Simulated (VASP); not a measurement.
# VO (R-3m) in VASP: reference runs

How does VO come out in PBE? The cell is run as given and disturbed.

Program: VASP 6.6.1. These are calculated values, not measurements. Logs are shortened: lines on timing, memory, paths and dates and some standing lists are left out, and cuts for length are marked.

### 1 Starting point

It takes space group R-3m (No. 166, trigonal). Conventional cell: a = 3.096 Å, b = 3.096 Å, c = 7.555 Å, α = 90.00°, β = 90.00°, γ = 120.00°. V (site symmetry -3m) has 6 O at 2.19 Å as nearest neighbours. Around O (site symmetry -3m) lie 6 V at 2.19 Å.

The cell comes from a database or a generator and needn't be the stable form of this composition.

### 2 Single point, PBE, collinear spin, ferromagnetic start

Input file INCAR:

```
SYSTEM = VO
ALGO = Normal
EDIFF = 1E-7
ENCUT = 520
GGA = PE
ISIF = 2
ISMEAR = -1
ISPIN = 2
LASPH = .True.
LCHARG = .False.
LMAXMIX = 4
LORBIT = 11
LREAL = .False.
LWAVE = .False.
MAGMOM = 2 0
NBANDS = 20
NELM = 100
PREC = Accurate
SIGMA = 0.05
```

Input file KPOINTS:

```
k-points
0
Gamma
  10 10 10
  0 0 0
```

Input file POSCAR:

```
VO
1.0
    1.5479019497      0.8936816073      2.5183270101
   -1.5479019497      0.8936816073      2.5183270101
    0.0000000000     -1.7873632147      2.5183270101
V O
1 1
Direct
    0.0000000000      0.0000000000      0.0000000000
    0.5000000000      0.5000000000      0.5000000000
```

Potentials or basis: VASP PAW PBE potentials, release 64 (V_sv, O).

The run is started by

```sh
cat potpaw_PBE.64/V_sv/POTCAR potpaw_PBE.64/O/POTCAR > POTCAR
mpirun -np 1 vasp_std > vasp.out
```

OUTCAR:

```text
SYSTEM = VO
   EDIFF = 1E-7
   ENCUT = 520
   GGA = PE
   ISIF = 2
   ISMEAR = -1
   ISPIN = 2
   LASPH = .True.
   LORBIT = 11
   LREAL = .False.
   NELM = 100
   PREC = Accurate

 ion  position               nearest neighbor table
   1  0.000  0.000  0.000-   2 2.19   2 2.19   2 2.19   2 2.19   2 2.19   2 2.19
   2  0.500  0.500  0.500-   1 2.19   1 2.19   1 2.19   1 2.19   1 2.19   1 2.19

  LATTYP: Found a trigonal (rhomboedric) cell.
 ALAT       =     3.0881447814
 COS(alpha) =     0.4975167563

  Lattice vectors:

 A1 = (   1.5479019497,   0.8936816073,   2.5183270101)
 A2 = (  -1.5479019497,   0.8936816073,   2.5183270101)
 A3 = (   0.0000000000,  -1.7873632147,   2.5183270101)

Analysis of symmetry for initial positions (statically):
=====================================================================
 Subroutine PRICEL returns:
 Original cell was already a primitive cell.

 Routine SETGRP: Setting up the symmetry group for a
 trigonal (rhombohedral) supercell.

 Subroutine GETGRP returns: Found 12 space group operations
 (whereof 12 operations were pure point group operations)
 out of a pool of 12 trial point group operations.

The static configuration has the point symmetry D_3d.

Analysis of symmetry for dynamics (positions and initial velocities):
=====================================================================
 Subroutine PRICEL returns:
 Original cell was already a primitive cell.

 Routine SETGRP: Setting up the symmetry group for a
 trigonal (rhombohedral) supercell.

 Subroutine GETGRP returns: Found 12 space group operations
 (whereof 12 operations were pure point group operations)
 out of a pool of 12 trial point group operations.

The dynamic configuration has the point symmetry D_3d.

Analysis of structural, dynamic, and magnetic symmetry:
=====================================================================
 Subroutine PRICEL returns:
 Original cell was already a primitive cell.

 Routine SETGRP: Setting up the symmetry group for a
 trigonal (rhombohedral) supercell.

 Subroutine GETGRP returns: Found 12 space group operations
 (whereof 12 operations were pure point group operations)
 out of a pool of 12 trial point group operations.

The overall configuration has the point symmetry D_3d.

 Subroutine INISYM returns: Found 12 space group operations
 (whereof 12 operations are pure point group operations),
 and found     1 'primitive' translations

----------------------------------------------------------------------------------------

                                     Primitive cell

  volume of cell :      20.9021

  direct lattice vectors                    reciprocal lattice vectors
     1.547901950  0.893681607  2.518327010     0.323017876  0.186494458  0.132363006
    -1.547901950  0.893681607  2.518327010    -0.323017876  0.186494458  0.132363006
     0.000000000 -1.787363215  2.518327010     0.000000000 -0.372988915  0.132363006

  length of vectors
     3.088144781  3.088144781  3.088144781     0.395778595  0.395778595  0.395778595

  position of ions in fractional coordinates (direct lattice)
     0.000000000  0.000000000  0.000000000
     0.500000000  0.500000000  0.500000000

  ion indices of the primitive-cell ions
   primitive index   ion index
                 1           1
                 2           2

----------------------------------------------------------------------------------------

 KPOINTS: k-points

Automatic generation of k-mesh.
 Grid dimensions read from file:
 generate k-points for:   10   10   10

 Generating k-lattice:

  Cartesian coordinates                     Fractional coordinates (reciprocal lattice)
     0.032301788  0.018649446  0.013236301     0.100000000  0.000000000  0.000000000
    -0.032301788  0.018649446  0.013236301     0.000000000  0.100000000  0.000000000
     0.000000000 -0.037298892  0.013236301     0.000000000  0.000000000  0.100000000

  Length of vectors
     0.039577860  0.039577860  0.039577860

  Shift w.r.t. Gamma in fractional coordinates (k-lattice)
     0.000000000  0.000000000  0.000000000

 Subroutine IBZKPT returns following result:
 ===========================================

 Found    116 irreducible k-points:

 Following reciprocal coordinates:
            Coordinates               Weight
  0.000000  0.000000  0.000000      1.000000
  0.100000  0.000000  0.000000      6.000000
  0.200000  0.000000  0.000000      6.000000
  0.300000  0.000000  0.000000      6.000000
  0.400000  0.000000  0.000000      6.000000
  0.500000 -0.000000 -0.000000      3.000000
[... 42 lines left out ...]
  0.300000  0.300000  0.100000      6.000000
  0.400000  0.300000  0.100000     12.000000
 [... further k-points ...]
   k-points           NKPTS =    116   k-points in BZ     NKDIM =    116   number of bands    NBANDS=     20
   number of dos      NEDOS =    301   number of ions     NIONS =      2
   total plane-waves  NPLWV =  13824
   dimension x,y,z NGX =    24 NGY =   24 NGZ =   24
   dimension x,y,z NGXF=    48 NGYF=   48 NGZF=   48
   ions per type =               1   1
   NGX,Y,Z   is equivalent  to a cutoff of  12.92, 12.92, 12.92 a.u.
   NGXF,Y,Z  is equivalent  to a cutoff of  25.84, 25.84, 25.84 a.u.
 SYSTEM =  VO
   PREC   = accura    normal or accurate (medium, high low for compatibility)
   ISTART =      0    job   : 0-new  1-cont  2-samecut
   ICHARG =      2    charge: 1-file 2-atom 10-const
   ISPIN  =      2    spin polarized calculation?
   LNONCOLLINEAR =      F non collinear calculations
   LSORBIT =      F    spin-orbit coupling
   LASPH  =      T    aspherical Exc in radial PAW
   ENCUT  =  520.0 eV  38.22 Ry    6.18 a.u.   5.74  5.74  5.74*2*pi/ulx,y,z
   NELM   =    100;   NELMIN=  2; NELMDL= -5     # of ELM steps
   EDIFF  = 0.1E-06   stopping-criterion for ELM
   LREAL  =      F    real-space projection
   EDIFFG = 0.1E-05   stopping-criterion for IOM
   NSW    =      0    number of steps for IOM
   IBRION =     -1    ionic relax: 0-MD 1-quasi-New 2-CG
   NFREE  =      0    steps in history (QN), initial steepest desc. (CG)
   ISIF   =      2    stress and relaxation
   ISYM   =      2    0-nonsym 1-usesym 2-fastsym
   POTIM  = 0.5000    time-step for ionic-motion
   TEBEG  =    0.0;   TEEND  =   0.0 temperature during run
   PSTRESS=    0.0 pullay stress
   NELECT =      19.0000    total number of electrons
   NUPDOWN=      -1.0000    fix difference up-down
   EMIN   =  10.00;   EMAX   =-10.00  energy-range for DOS
   EFERMI =   0.00;   METHOD = LEGACY
   ISMEAR =    -1;   SIGMA  =   0.05  broadening in eV -4-tet -1-fermi 0-gaus
   EFERMI_NEDOS =   21; number of points for ismear=-14 and -15
   IALGO  =     38    algorithm
   IMIX   =      4    mixing-type and parameters
     AMIX     =   0.40;   BMIX     =  1.00
     AMIX_MAG =   1.60;   BMIX_MAG =  1.00
  volume/ion in A,a.u.               =      10.45        70.53
  Fermi-wavevector in a.u.,A,eV,Ry     =   1.585853  2.996827 34.217679  2.514928
  Thomas-Fermi vector in A             =   2.685254
   LORBIT       =     11    0 simple, 1 ext, 2 COOP (PROOUT), +10 PAW based schemes
   GGA     = PE    functional components
   LHFCALC =     F    Hartree Fock is set to
   AEXX    =    0.0000 exact exchange contribution
   IVDW    =     0    specifies the selected vdW correction
   LEPSILON=     F    determine dielectric tensor
   LRPA    =     F    only Hartree local field effects (RPA)
 spin polarized calculation
  energy-cutoff  :      520.00
  volume of cell :       20.90
 maximum number of plane-waves:       582
   NGX = 11   NGY = 11   NGZ = 11

 number of electron      18.9999991 magnetization       2.3166585

 Free energy of the ion-electron system (eV)
  ---------------------------------------------------
  ext. energy  EPLUGINS =         0.00000000
  ---------------------------------------------------
  free energy    TOTEN  =       -16.80954787 eV

  energy without entropy =      -16.79008279  energy(sigma->0) =      -16.79981533

 E-fermi :   9.9087     XC(G=0): -12.3556

 val. band max:        9.9084896193   @ k =  -0.2000  -0.4000   0.1000
 cond. band min:       9.9144919033   @ k =  -0.3000  -0.4000   0.1000
 fundamental gap:      0.0060022840
 Fermi energy:         9.9087138039

 spin component 1

 k-point     1 :       0.0000    0.0000    0.0000
  band No.  band energies     occupation
      1     -55.6859      1.00000
      2     -29.4593      1.00000
      3     -29.4593      1.00000
      4     -29.4551      1.00000
      5     -11.6120      1.00000
      6       4.9618      1.00000
[... 12 lines left out ...]
     19      32.9132      0.00000
     20      32.9133      0.00000

 k-point     2 :       0.1000    0.0000    0.0000
  band No.  band energies     occupation
      1     -55.6826      1.00000
      2     -29.4854      1.00000
      3     -29.4618      1.00000
      4     -29.4582      1.00000
      5     -11.5146      1.00000
      6       4.3325      1.00000
[... 12 lines left out ...]
     19      31.5206      0.00000
     20      31.5713      0.00000

 k-point     3 :       0.2000    0.0000    0.0000
  band No.  band energies     occupation
      1     -55.6742      1.00000
      2     -29.5541      1.00000
      3     -29.4686      1.00000
      4     -29.4652      1.00000
      5     -11.2521      1.00000
      6       3.0902      1.00000
[... 12 lines left out ...]
     19      30.7771      0.00000
     20      30.8314      0.00000

 k-point     4 :       0.3000    0.0000    0.0000
  band No.  band energies     occupation
      1     -55.6638      1.00000
      2     -29.6379      1.00000
      3     -29.4769      1.00000
      4     -29.4738      1.00000
      5     -10.9109      1.00000
      6       1.8942      1.00000
[... 797 lines left out ...]
 k-point    39 :      -0.2000    0.1000    0.1000
  band No.  band energies     occupation
      1     -55.6652      1.00000
      2     -29.6101      1.00000
      3     -29.4865      1.00000
      4     -29.4774      1.00000
      5     -10.9947      1.00000
      6       2.1887      1.00000
[... 12 lines left out ...]
     19      30.0306      0.00000
     20      32.8824      0.00000

 k-point    40 :      -0.1000    0.1000    0.1000
  band No.  band energies     occupation
      1     -55.6749      1.00000
      2     -29.5344      1.00000
      3     -29.4772      1.00000
      4     -29.4688      1.00000
      5     -11.2921      1.00000
      6       3.1476      1.00000
[... 12 lines left out ...]
     19      29.2049      0.00000
     20      33.1448      0.00000

 [... further k-points ...]

 spin component 2

 k-point     1 :       0.0000    0.0000    0.0000
  band No.  band energies     occupation
      1     -53.6303      1.00000
      2     -27.4248      1.00000
      3     -27.4248      1.00000
      4     -27.4190      1.00000
      5     -11.4316      1.00000
      6       5.0775      1.00000
[... 12 lines left out ...]
     19      34.4157      0.00000
     20      34.4158      0.00000

 k-point     2 :       0.1000    0.0000    0.0000
  band No.  band energies     occupation
      1     -53.6269      1.00000
      2     -27.4538      1.00000
      3     -27.4274      1.00000
      4     -27.4222      1.00000
      5     -11.3357      1.00000
      6       4.5582      1.00000
[... 12 lines left out ...]
     19      32.6242      0.00000
     20      32.6664      0.00000

 k-point     3 :       0.2000    0.0000    0.0000
  band No.  band energies     occupation
      1     -53.6179      1.00000
      2     -27.5303      1.00000
      3     -27.4342      1.00000
      4     -27.4294      1.00000
      5     -11.0779      1.00000
      6       3.4520      1.00000
[... 12 lines left out ...]
     19      31.7720      0.00000
     20      31.8157      0.00000

 k-point     4 :       0.3000    0.0000    0.0000
  band No.  band energies     occupation
      1     -53.6068      1.00000
      2     -27.6233      1.00000
      3     -27.4425      1.00000
      4     -27.4380      1.00000
      5     -10.7448      1.00000
      6       2.3393      1.00000
[... 797 lines left out ...]
 k-point    39 :      -0.2000    0.1000    0.1000
  band No.  band energies     occupation
      1     -53.6083      1.00000
      2     -27.5922      1.00000
      3     -27.4534      1.00000
      4     -27.4418      1.00000
      5     -10.8283      1.00000
      6       2.5889      1.00000
[... 12 lines left out ...]
     19      31.0086      0.00000
     20      33.7686      0.00000

 k-point    40 :      -0.1000    0.1000    0.1000
  band No.  band energies     occupation
      1     -53.6187      1.00000
      2     -27.5084      1.00000
      3     -27.4439      1.00000
      4     -27.4332      1.00000
      5     -11.1181      1.00000
      6       3.4612      1.00000
[... 12 lines left out ...]
     19      30.1804      0.00000
     20      34.0405      0.00000

 [... further k-points ...]
[... 5 lines left out ...]
  --------------------------------------------------------------------------------------
  -------------------------------------------------------------------------------------
  Total       -1.1900170     -1.1900170     -1.1593236      0.0000000      0.0000000      0.0000000
  in kB      -91.2166450    -91.2166450    -88.8639509      0.0000000      0.0000000      0.0000000
  external PRESSURE =     -90.4324137 kB  Pullay stress =       0.0000000 kB

 VOLUME and BASIS-vectors are now :
 -----------------------------------------------------------------------------
  energy-cutoff  :      520.00
  volume of cell :       20.90
      direct lattice vectors                 reciprocal lattice vectors
     1.547901950  0.893681607  2.518327010     0.323017876  0.186494458  0.132363006
    -1.547901950  0.893681607  2.518327010    -0.323017876  0.186494458  0.132363006
     0.000000000 -1.787363215  2.518327010     0.000000000 -0.372988915  0.132363006

 POSITION                                       TOTAL-FORCE (eV/Angst)
 -----------------------------------------------------------------------------------
      0.00000      0.00000      0.00000         0.000000     -0.000000      0.000000
      0.00000     -0.00000      3.77749        -0.000000      0.000000     -0.000000
 -----------------------------------------------------------------------------------
    total drift:                               -0.000000     -0.000000     -0.000000

  FREE ENERGIE OF THE ION-ELECTRON SYSTEM (eV)
  ---------------------------------------------------
  free  energy   TOTEN  =       -16.8095478711 eV

  energy  without entropy=      -16.7900827904  energy(sigma->0) =      -16.79981533

 total charge

# of ion       s       p       d       tot
------------------------------------------
    1        2.154   6.126   3.123  11.404
    2        1.542   3.467   0.000   5.009
--------------------------------------------------
tot          3.697   9.594   3.123  16.413

 magnetization (x)

# of ion       s       p       d       tot
------------------------------------------
    1        0.013   0.009   2.043   2.065
    2        0.001   0.057   0.000   0.058
--------------------------------------------------
tot          0.014   0.066   2.043   2.123
```

Run time: 47 s. Hardware: 1 thread of Intel Xeon 6975P-C (Granite Rapids), shared host; peak memory 0.19 GiB.

What came out:

```
Free energy                                           : -16.8095 eV
Pressure                                              : -9.0 GPa
Band gap on the k mesh                                : none (metal or under the smearing width)
Net moment                                            : 2.32 μB per cell
Site moments                                          : V +2.06; O +0.06 μB
Valence electrons inside the program's atomic spheres : V 11.40; O 5.01
```

Caveat: semilocal functionals often make such compounds metallic where correlation or magnetic order opens a gap, which also shifts bond lengths. With open d or f shells a metallic result of PBE can be an artefact of self-interaction; +U or a hybrid may open a gap.

(Continued in part 2 of 2.)
